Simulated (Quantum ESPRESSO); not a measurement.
## MnAu under changes of volume

One of the cells (16.827 Å³/atom); the others are scaled copies at fixed shape and fractional positions:

```
CELL_PARAMETERS angstrom
3.18872 0.00000 0.00000
0.00000 3.18872 0.00000
0.00000 0.00000 3.30986
ATOMIC_POSITIONS crystal
Au 0.00000 0.00000 0.00000
Mn 0.50000 0.50000 0.50000
```

The cell comes from a database or a generator and needn't be the stable form of this composition.

| Quantity | Value |
| --- | --- |
| Program | Quantum ESPRESSO 7.5 |
| Functional | PBEsol |
| Potentials or basis | GBRV 1.5 PBEsol |
| Cutoff | 612 eV |
| Density cutoff | 4898 eV |
| k mesh | 8 × 8 × 8 |
| Occupations | fermi-dirac, width 0.05 eV |
| Spin | collinear spin, ferromagnetic start |
| Starting moments | [0.0, 4.0] μB |

```csv
volume (Å³/atom),energy over the lowest point (meV/atom),pressure (GPa),moment (μB per cell)
15.818,0.00,-1.6,3.98
16.154,5.58,-3.9,4.03
16.491,15.80,-6.0,4.09
16.827,30.11,-7.9,4.14
17.164,48.12,-9.6,4.18
17.500,69.46,-11.1,4.22
17.837,?,?,?
```

Question: What does the run at 17.837 Å³/atom give?

Answer: Energy over the lowest point 93.82 meV/atom; pressure -12.5 GPa; moment 4.25 μB per cell.

Worked out: A Birch-Murnaghan fit of order 3 (a polynomial in V^(-2/3)) to the other rows has its minimum at 15.62 Å³/atom, just outside them, with B0 = V·E''(V) = 120 GPa and B' = 4.0 at fixed shape and positions, which overstates the stiffness. It gives 93.82 meV/atom at 17.837 Å³/atom, against the run's 93.82, and -dE/dV = -12.2 GPa, against -12.5. A parabola through the other rows of the moment, of slope 0.096 μB per Å³/atom there, extrapolates to 4.26 μB, against the run's 4.25.

Energies are extrapolated to zero smearing.

Cost: 7 timed runs behind this (PBEsol single point; inputs of 2 atoms) took 29 to 37 s of wall time each (median 31 s), on 2 MPI ranks of Arm Neoverse V2. Launch command: `OMP_NUM_THREADS=1 mpirun -n 2 pw.x -nk 2 -in pw.in > pw.out`. The hosts were shared with other jobs, which can slow a run.
